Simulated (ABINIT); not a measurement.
Here is an ABINIT 10.8.3 (patched build) calculation.

run.abi

```
pp_dirpath "./"
pseudos "Au.GGA_PBE-JTH.xml, Al.GGA_PBE-JTH.xml"

acell 3*1.0
rprim
    -3.1587045711     3.1587045711     8.3130474052
     3.1587045711    -3.1587045711     8.3130474052
     3.1587045711     3.1587045711    -8.3130474052
ntypat 2
znucl 79 13
natom 3
typat 1 1 2
xred
     0.3437272000     0.3437272000     0.0000000000
     0.6562728000     0.6562728000     0.0000000000
     0.0000000000     0.0000000000     0.0000000000
chkprim 0
chksymtnons 0
tolsym 1.0e-6

ecut 544.227725 eV
pawecutdg 40.0
pawxcdev 0
pawovlp -1

kptopt 1
ngkpt 9 9 9
nshiftk 1
shiftk 0.0 0.0 0.0

ixc -116133

nband 17
occopt 3
tsmear 0.05 eV

nstep 100
tolvrs 1.0e-9

iomode 3
prtwf 0
prtden 0
prteig 0
prtebands 0

ionmov 2
ntime 60
tolmxf 0.0001
optcell 2
dilatmx 1.08
ecutsm 0.5
```

Potentials or basis: JTH PAW PBE v2.0.

Command:

```console
$ abinit run.abi > log 2>&1
```

Estimate the band gap on the k mesh.

none (metal or under the smearing width).

Predict the space group after relaxing (to 0.05 Å).

I4/mmm (No. 139).

Predict the relaxed volume.

16.16 Å³/atom.

What does it give for the relaxed cell?

a = 4.996 Å, b = 4.996 Å, c = 4.996 Å, α = 141.25°, β = 141.25°, γ = 55.96°.

The path:
```csv
step,energy change (eV),largest force (eV/Å),pressure (GPa),volume (Å³)
1,0.0000,0.0267,-1.99,49.16
2,-0.0030,0.0266,-1.09,48.86
3,-0.0045,0.0127,0.08,48.48
4,-0.0046,0.0034,0.09,48.48
5,-0.0048,0.0388,0.01,48.48
6,-0.0049,0.0392,-0.01,48.48
7,-0.0050,0.0221,-0.03,48.48
8,-0.0050,0.0074,-0.02,48.48
9,-0.0050,0.0004,0.00,48.48
```

Caveat: the PAW data sets were made with another functional, which shifts forces and pressure a little. Spin-orbit coupling is left out, which matters for the levels of Au.

The PBEsol cell relaxation behind this (3 atoms in its input) took 19 min of wall time on one thread of Arm Neoverse V2. The host was shared, so the time is rough.
